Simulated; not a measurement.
**Spin-resolved density of states of Sc (P63/mmc)**

```xyz
2
Lattice="3.3090 0.0000 0.0000 -1.6545 2.8657 0.0000 0.0000 0.0000 5.2733" Properties=species:S:1:pos:R:3 pbc="T T T"
Sc    0.0000    1.9105    1.3183
Sc    1.6545    0.9552    3.9550
```

The source of the geometry is a structure as deposited in COD; atoms and cell stay fixed.

Settings: r²SCAN, 11×11×6 k mesh, Fermi–Dirac smearing of 0.08 eV. LAPW is all-electron LAPW. Site moments are integrated in spheres about the atoms. Start moments (μB): Sc1 0.4, Sc2 0.4.

Density of states, smoothed by a Gaussian of 0.15 eV:

```csv
E − E_F (eV),majority (states/eV/cell),minority (states/eV/cell)
-7.00,0.00,0.00
-6.75,0.00,0.00
-6.50,0.00,0.00
-6.25,0.00,0.00
-6.00,0.01,0.00
-5.75,0.04,0.00
-5.50,0.08,0.00
-5.25,0.11,0.00
-5.00,0.13,0.03
-4.75,0.15,0.07
-4.50,0.18,0.10
-4.25,0.20,0.13
-4.00,0.23,0.15
-3.75,0.26,0.18
-3.50,0.29,0.20
-3.25,0.33,0.23
-3.00,0.38,0.26
-2.75,0.45,0.30
-2.50,0.58,0.34
-2.25,0.69,0.40
-2.00,0.71,0.48
-1.75,0.72,0.64
-1.50,0.79,0.88
-1.25,1.09,1.05
-1.00,1.45,1.04
-0.75,2.24,0.98
-0.50,2.02,0.72
-0.25,1.14,0.66
0.00,0.76,1.04
0.25,0.72,1.82
0.50,1.04,2.11
0.75,2.01,1.37
1.00,2.33,1.41
1.25,1.95,2.41
```

Q: What spin moment does the cell carry?

A: 1.32 μB. Site moments (μB): Sc1 0.53, Sc2 0.53.

Löwdin populations of d and f shells (filled inner shells left out):

```tsv
shell	up	down
Sc1 3d	1.20	0.68
Sc2 3d	1.20	0.68
```

The runs typed with the search for lower states off end where their start leads. r²SCAN is known to give itinerant transition metals moments and polarisation energies that are too large. None of this fixes the real material's magnetic order: only patterns that fit the cell were computed, at zero temperature, with a functional that can overstate moments.

Time and hardware: the run behind this (2 atoms in its input) took 55 s of wall time on one thread of Arm Neoverse V2, with a peak memory of 0.5 GiB. The command was `dft run input.yaml --threads 1 --pin off --max-ram 3072MiB --backend cpu --events-out ev --progress --plain --runs-dir out`. The host was shared, so the time is rough. The program was a development build.
